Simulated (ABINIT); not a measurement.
# PrHg (Pm-3m) in ABINIT: further runs, part 3 of 4

ABINIT 10.8.3 (patched build). Earlier steps stand in the parts before.

## Step 5: Single point, LDA+U, collinear spin, ferromagnetic start (cell relaxed)

Contents of run.abi:

```
pp_dirpath "./"
pseudos "Hg.LDA_PW-JTH.xml, Pr.LDA_PW-JTH.xml"

acell 7.0236222449 7.0236222449 7.0236222449
rprim
     1.0000000000     0.0000000000     0.0000000000
     0.0000000000     1.0000000000     0.0000000000
     0.0000000000     0.0000000000     1.0000000000
ntypat 2
znucl 80 59
natom 2
typat 1 2
xred
     0.0000000000     0.0000000000     0.0000000000
     0.5000000000     0.5000000000     0.5000000000
chkprim 0
chksymtnons 0
tolsym 1.0e-6

ecut 20.0
pawecutdg 40.0

kptopt 1
ngkpt 5 5 5
nshiftk 1
shiftk 0.0 0.0 0.0

ixc 7

nband 20
occopt 3
tsmear 0.05 eV

nsppol 2
spinat
     0.0000000000     0.0000000000     0.0000000000
     0.0000000000     0.0000000000     2.0000000000

usepawu 4
lpawu -1 3
upawu 0.0 8.0 eV
jpawu 0.0 0.7 eV

nstep 100
tolvrs 1.0e-9

iomode 3
prtwf 0
prtden 0
prteig 0
prtebands 0
```

Potentials or basis: JTH PAW LDA v2.0.

Run with:

```console
abinit run.abi > log 2>&1
```

run.abo:

```text
.Version 10.8.3 of ABINIT
 Symmetries : space group Pm -3 m (#221); Bravais cP (primitive cubic)
================================================================================
 Values of the parameters that define the memory need of the present run
     intxc =       0    ionmov =       0      iscf =      17    lmnmax =      32
     lnmax =       8     mgfft =      30  mpssoang =       4    mqgrid =    3001
     natom =       2  nloc_mem =       2    nspden =       2   nspinor =       1
    nsppol =       2      nsym =      48    n1xccc =       1    ntypat =       2
    occopt =       3   xclevel =       1
       mpw =        1485          nfft =       27000          nkpt =          10
 PAW method is used; the additional fine FFT grid is defined by:
   mgfftf=        40    nfftf =     64000
================================================================================
================================================================================

--------------------------------------------------------------------------------
------------- Echo of variables that govern the present computation ------------
--------------------------------------------------------------------------------
 -outvars: echo values of preprocessed input variables --------
            acell      7.0236222449E+00  7.0236222449E+00  7.0236222449E+00 Bohr
              amu      2.00590000E+02  1.40907650E+02
          chkprim           0
      chksymtnons           0
             ecut      2.00000000E+01 Hartree
              ixc           7
            jpawu      0.00000000E+00  2.57245255E-02 Hartree
         kptrlatt        5    0    0      0    5    0      0    0    5
          kptrlen      3.51181112E+01
            lpawu          -1       3
            natom           2
            nband          20
            ngfft          30      30      30
          ngfftdg          40      40      40
             nkpt          10
           nspden           2
           nsppol           2
            nstep         100
             nsym          48
           ntypat           2
           occopt           3
        pawecutdg      4.00000000E+01 Hartree
           prtden           0
        prtebands           0
           prteig           0
            prtwf           0
          spgroup         221
           spinat      0.0000000000E+00  0.0000000000E+00  0.0000000000E+00
                       0.0000000000E+00  0.0000000000E+00  2.0000000000E+00
           tolsym      1.00000000E-06
           tolvrs      1.00000000E-09
           tsmear      1.83746611E-03 Hartree
            typat      1  2
            upawu      0.00000000E+00  2.93994577E-01 Hartree
          usepawu           4
           useylm           1
           xangst      0.0000000000E+00  0.0000000000E+00  0.0000000000E+00
                       1.8583704137E+00  1.8583704137E+00  1.8583704137E+00
            xcart      0.0000000000E+00  0.0000000000E+00  0.0000000000E+00
                       3.5118111225E+00  3.5118111225E+00  3.5118111225E+00
             xred      0.0000000000E+00  0.0000000000E+00  0.0000000000E+00
                       5.0000000000E-01  5.0000000000E-01  5.0000000000E-01
            znucl       80.00000   59.00000

================================================================================

 chkinp: Checking input parameters for consistency.

================================================================================
== DATASET  1 ==================================================================

--- !DatasetInfo
iteration_state: {dtset: 1, }
dimensions: {natom: 2, nkpt: 10, mband: 20, nsppol: 2, nspinor: 1, nspden: 2, mpw: 1485, }
[... 181 lines left out ...]
     0.00000    0.00000    0.00000    0.00000    0.00031    0.00000    0.00112

================================================================================

 ----iterations are completed or convergence reached----

 Mean square residual over all n,k,spin=   13.894E-07; max=  51.098E-05
 reduced coordinates (array xred) for    2 atoms
       0.000000000000      0.000000000000      0.000000000000
       0.500000000000      0.500000000000      0.500000000000
 rms dE/dt=  0.0000E+00; max dE/dt=  0.0000E+00; dE/dt below (all hartree)
    1       0.000000000000      0.000000000000      0.000000000000
    2       0.000000000000      0.000000000000      0.000000000000

 cartesian coordinates (angstrom) at end:
    1      0.00000000000000     0.00000000000000     0.00000000000000
    2      1.85837041373548     1.85837041373548     1.85837041373548

 cartesian forces (hartree/bohr) at end:
    1     -0.00000000000000    -0.00000000000000    -0.00000000000000
    2     -0.00000000000000    -0.00000000000000    -0.00000000000000
 frms,max,avg= 0.0000000E+00 0.0000000E+00   0.000E+00  0.000E+00  0.000E+00 h/b

 cartesian forces (eV/Angstrom) at end:
    1     -0.00000000000000    -0.00000000000000    -0.00000000000000
    2     -0.00000000000000    -0.00000000000000    -0.00000000000000
 frms,max,avg= 0.0000000E+00 0.0000000E+00   0.000E+00  0.000E+00  0.000E+00 e/A
 length scales=  7.023622244900  7.023622244900  7.023622244900 bohr
              =  3.716740827471  3.716740827471  3.716740827471 angstroms
 Fermi (or HOMO) energy (hartree) =   0.21029   Average Vxc (hartree)=  -0.39666
 Magnetization (Bohr magneton)=  2.56029808E+00
 Total spin up =  1.37801490E+01   Total spin down =  1.12198510E+01
 Eigenvalues (hartree) for nkpt=  10  k points, SPIN UP:
 kpt#   1, nband= 20, wtk=  0.00800, kpt=  0.0000  0.0000  0.0000 (reduced coord)
  -1.05242   -0.39654   -0.39654   -0.39654   -0.08718   -0.08718   -0.07203   -0.06642
  -0.06642   -0.06642    0.19235    0.19235    0.19235    0.22427    0.22427    0.36330
   0.36330    0.36330    0.40592    0.40592
      occupation numbers for kpt#   1
   1.00000    1.00000    1.00000    1.00000    1.00000    1.00000    1.00000    1.00000
   1.00000    1.00000    0.99994    0.99994    0.99994    0.00050    0.00050    0.00000
   0.00000    0.00000    0.00000    0.00000
 prteigrs : prtvol=0 or 1, do not print more k-points.

 Eigenvalues (hartree) for nkpt=  10  k points, SPIN DOWN:
 kpt#   1, nband= 20, wtk=  0.00800, kpt=  0.0000  0.0000  0.0000 (reduced coord)
  -1.05242   -0.39654   -0.39654   -0.39654   -0.08718   -0.08718   -0.07203   -0.06642
  -0.06642   -0.06642    0.22427    0.22427    0.37377    0.37377    0.37377    0.40592
   0.40592    0.40592    0.47740    0.47740
      occupation numbers for kpt#   1
   1.00000    1.00000    1.00000    1.00000    1.00000    1.00000    1.00000    1.00000
   1.00000    1.00000    0.00050    0.00050    0.00000    0.00000    0.00000    0.00000
   0.00000    0.00000    0.00000    0.00000
 prteigrs : prtvol=0 or 1, do not print more k-points.

--- !EnergyTerms
iteration_state     : {dtset: 1, }
comment             : Components of total free energy in Hartree
kinetic             :  2.06968642926140E+01
hartree             :  1.40845575778450E+01
xc                  : -9.60531658670935E+00
Ewald energy        : -8.10321294366820E+01
psp_core            :  7.49523861066288E+00
local_psp           : -4.15071022442522E+01
PAW spherical_terms : -5.27413261110893E-01
internal            : -9.03953010476324E+01
'-kT*entropy'       : -1.07377781320839E-03
total_energy        : -9.03963748254456E+01
total_energy_eV     : -2.45981067061168E+03
...

--- !EnergyTermsDC
iteration_state     : {dtset: 1, }
comment             : '"Double-counting" decomposition of free energy'
band_energy         : -4.30865226116698E+00
Ewald energy        : -8.10321294366820E+01
psp_core            :  7.49523861066288E+00
xc_dc               : -1.19638285422949E+01
PAW spherical_terms : -5.85905368749231E-01
internal            : -9.03952769982302E+01
'-kT*entropy'       : -1.07377781320839E-03
total_energy_dc     : -9.03963507760434E+01
total_energy_dc_eV  : -2.45981001619410E+03
...

--- !EnergyTermsWithPAWCore
iteration_state     : {dtset: 1, }
comment             : 'Components of total free energy, including PAW core contributions'
Total energy        : -2.88427979720413E+04
Total energy DC     : -2.88427979479919E+04
Total energy (eV)   : -7.84852516032014E+05
Total energy DC (eV): -7.84852515377596E+05
...

 Cartesian components of stress tensor (hartree/bohr^3)
  sigma(1 1)= -2.08682745E-04  sigma(3 2)=  0.00000000E+00
  sigma(2 2)= -2.08682745E-04  sigma(3 1)=  0.00000000E+00
  sigma(3 3)= -2.08682745E-04  sigma(2 1)=  0.00000000E+00

-Cartesian components of stress tensor (GPa)         [Pressure=  6.1397E+00 GPa]
- sigma(1 1)= -6.13965834E+00  sigma(3 2)=  0.00000000E+00
- sigma(2 2)= -6.13965834E+00  sigma(3 1)=  0.00000000E+00
- sigma(3 3)= -6.13965834E+00  sigma(2 1)=  0.00000000E+00

== END DATASET(S) ==============================================================
================================================================================

 -outvars: echo values of variables after computation  --------
            acell      7.0236222449E+00  7.0236222449E+00  7.0236222449E+00 Bohr
           etotal     -9.0396350776E+01
            fcart     -0.0000000000E+00 -0.0000000000E+00 -0.0000000000E+00
                      -0.0000000000E+00 -0.0000000000E+00 -0.0000000000E+00
           strten     -2.0868274527E-04 -2.0868274527E-04 -2.0868274527E-04
                       0.0000000000E+00  0.0000000000E+00  0.0000000000E+00
           xangst      0.0000000000E+00  0.0000000000E+00  0.0000000000E+00
                       1.8583704137E+00  1.8583704137E+00  1.8583704137E+00
             xred      0.0000000000E+00  0.0000000000E+00  0.0000000000E+00
                       5.0000000000E-01  5.0000000000E-01  5.0000000000E-01
 Calculation completed.
```

Run time: 44 s. Hardware: 1 thread of Intel Xeon 6975P-C (Granite Rapids), shared host; peak memory 0.12 GiB.

What came out:

```
Free energy                                           : -2459.8100 eV
Pressure                                              : 6.1 GPa
Band gap on the k mesh                                : none (metal or under the smearing width)
Net moment                                            : 2.56 μB per cell
Site moments                                          : Hg -0.01; Pr +2.52 μB
Valence electrons inside the program's atomic spheres : Hg 10.08; Pr 10.32
```

Levels at points of the mesh, in eV from the Fermi level:
Spin up:
| k point | band 11 | band 12 | band 13 | band 14 | band 15 | band 16 | band 17 | band 18 |
| --- | --- | --- | --- | --- | --- | --- | --- | --- |
| (0.00, 0.00, 0.00) | -0.49 | -0.49 | -0.49 | 0.38 | 0.38 | 4.16 | 4.16 | 4.16 |
Spin down:
| k point | band 7 | band 8 | band 9 | band 10 | band 11 | band 12 | band 13 | band 14 | band 15 | band 16 |
| --- | --- | --- | --- | --- | --- | --- | --- | --- | --- | --- |
| (0.00, 0.00, 0.00) | -7.68 | -7.53 | -7.53 | -7.53 | 0.38 | 0.38 | 4.45 | 4.45 | 4.45 | 5.32 |

Eigenvalues of the final occupation matrices:
```tsv
site	spin	trace	eigenvalues
atom 2	1	2.57	0.00 0.00 0.00 0.00 0.85 0.85 0.85
atom 2	2	0.01	0.00 0.00 0.00 0.00 0.00 0.00 0.00
```

Caveat: the magnetic or orbital state may not be the lowest.

[end of part 3 of 4]
